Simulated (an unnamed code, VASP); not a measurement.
# MoSe2 in VASP and in the unnamed code

```xyz
6
Lattice="3.2880 0.0000 0.0000 -1.6440 2.8475 0.0000 0.0000 0.0000 12.9000" Properties=species:S:1:pos:R:3 pbc="T T T"
Mo    1.6440    0.9492    9.6750
Mo    0.0000    1.8983    3.2250
Se    1.6440    0.9492    4.8375
Se    0.0000    1.8983   11.2875
Se    1.6440    0.9492    1.6125
Se    0.0000    1.8983    8.0625
```

Alike in both runs: task band structure; functional PBE; k mesh 7 × 7 × 2; occupations fermi-dirac, width 0.05 eV; spin-orbit coupling, no magnetisation.

|  | VASP | unnamed code |
| --- | --- | --- |
| version | VASP 6.6.1 | unnamed code |
| potentials or method | VASP PAW PBE potentials, release 64 (Mo_sv, Se) | unnamed-code PAW |
| plane-wave cutoff (eV) | 520 | 420 |
| valence electrons in the cell | 52 | 92 |

VASP gave:

- gap on the k mesh at the Fermi level (eV): 1.02
- least direct gap on the mesh (eV): 1.73
- gap along the band path (eV): 0.85
- pressure (GPa): 8.4
- largest component of the traceless stress (GPa): 3.66
- rms of the force components (eV/Å): 0.542

**Question.** What did the unnamed code give for the same quantities?

**Answer.** gap on the k mesh at the Fermi level (eV): 1.02; least direct gap on the mesh (eV): 1.72; gap along the band path (eV): 0.85; pressure (GPa): 8.1; largest component of the traceless stress (GPa): 3.60; rms of the force components (eV/Å): 0.521.

Atom by atom the forces differ by 0.021 eV/Å (rms over components). The two sets of potentials don't hold the same shells in valence.

Caveats: the cell's inner coordinates are idealised or old, which leaves forces on the atoms; this functional lacks dispersion, which binds the layers, so the pressure and a relaxed spacing across them are unreliable; the k mesh misses the band edges, so the gap on the mesh is wider than the one along the path (unnamed code).

Time and hardware:

- unnamed code: 276 s of wall time on 2 threads of an Intel Xeon at 2.5 GHz (Skylake/Cascade Lake), started by `dft run input.yaml --threads 2 --pin off --max-ram 5632MiB --backend cpu --events-out ev --progress --plain --runs-dir out`.

Each time is that of a single run on a host shared with other jobs, which can slow it. A run may also have computed things that aren't shown. The unnamed code was a development build. These times show the scale of the cost.
